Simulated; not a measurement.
**LuF3 under changes of volume**

One of the cells (13.263 Å³/atom); the others are scaled copies at fixed shape and fractional positions:

```
Lu F
1.0
     3.81589    0.00000    0.00000
    -1.90794    3.30465    0.00000
     0.00000    0.00000    4.20719
Lu F
1 3
Direct
  0.00000 0.00000 0.50000
  0.00000 0.00000 0.00000
  0.66667 0.33333 0.39001
  0.33333 0.66667 0.60999
```

The cell comes from a database or a generator and needn't be the stable form of this composition.

```yaml
Program: an electronic-structure code
Functional: PBE
Potentials_or_basis: built-in PAW
Cutoff: "420 eV (not typed: the program's choice for these potentials)"
k_mesh: 8 × 8 × 6
Occupations: fermi-dirac, width 0.05 eV
Spin: no spin polarisation
```

```tsv
volume (Å³/atom)	energy over the lowest point (meV/atom)	pressure (GPa)	gap on the mesh (eV)	largest force (eV/Å)
12.468	102.81	20.5	6.77	0.558
12.733	?	?	?	?
12.998	47.65	13.1	6.80	0.348
13.263	28.72	9.9	6.81	0.256
13.529	14.76	7.0	6.81	0.170
13.794	5.35	4.4	6.81	0.091
14.059	0.00	2.1	6.80	0.018
```

Q: What does the run at 12.733 Å³/atom give?

A: Energy over the lowest point 72.12 meV/atom; pressure 16.6 GPa; gap on the mesh 6.79 eV; largest force 0.449 eV/Å.

Worked out: A Birch-Murnaghan fit of order 3 (a polynomial in V^(-2/3)) to the other rows has its minimum at 14.32 Å³/atom, just outside them, with B0 = V·E''(V) = 107 GPa and B' = 4.6 at fixed shape and positions, which overstates the stiffness. It gives 72.14 meV/atom at 12.733 Å³/atom, against the run's 72.12, and -dE/dV = 16.6 GPa, against 16.6. A parabola through the other rows of the gap, of slope 0.76 eV per unit of ln V there, gives 6.79 eV, against the run's 6.79.

Energies are extrapolated to zero smearing.

Caveats: spin-orbit coupling is left out, which moves the levels of the heavy elements.

A mesh can miss the band edges.

Timing: 7 timed runs behind this (PBE single point; inputs of 4 atoms) took 4.4 to 5.8 s of wall time each (median 5.5 s), on 2 threads of Arm Neoverse N1. Launch command: `dft run input.yaml --threads 2 --pin off --max-ram 5120MiB --backend cpu --events-out ev --progress --plain --runs-dir out`. The hosts were shared with other jobs. The program was a development build.
